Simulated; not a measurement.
SnSb, DFT, LDA, PAW with the program's default frozen-core files, scalar-relativistic, run on 1 thread of Arm Neoverse V2 on a shared host.

The geometry is COD entry 9013158, unchecked; take it as a test cell. It is an old determination, and later ones may differ. The listed cell was then made from it by scaling, straining or moving an atom.

Command: `dft run input.yaml --threads 1 --pin off --max-ram 3072MiB --backend cpu --events-out ev --progress --plain --runs-dir out`

```yaml
crystal:
  lattice:
    - [2.153413929, 1.2432741116, 3.5022726308]
    - [-2.153413929, 1.2432741116, 3.5022726308]
    - [0.0, -2.4865482231, 3.5022726308]
  atoms:
    - { symbol: Sn, position: [0.0, 0.0, 0.0] }
    - { symbol: Sb, position: [0.5, 0.5, 0.5] }
kpoints:
  mp_grid: { grid: [12, 12, 12] }
scf:
  occupations: { method: fermi_dirac, width: 0.05 }
hamiltonian:
  xc: lda
  pseudopotentials: { kind: paw }
output:
  forces: true
  stress: true
  eigenvalues: true
  efg: { contact_densities: true }
  write_density: true
  write_potential: true
  elf: true
  volumetric_format: npy
```

(1) How large is the problem that the program sets up?

(2) Estimate the wall time and the peak memory.

(3) And the same cell and mesh by crystal-made all-electron datasets, asked for forces, stress, eigenvalues, efg, on the same hardware?

## Answers

(1) 189 irreducible k-points, 1067 plane waves at Γ, 19 bands.

(2) 15 s of wall time for 7 SCF iterations, with a peak of 0.48 GiB. Times on shared machines scatter by tens of per cent.

(3) 24 s, peak memory 0.69 GiB.
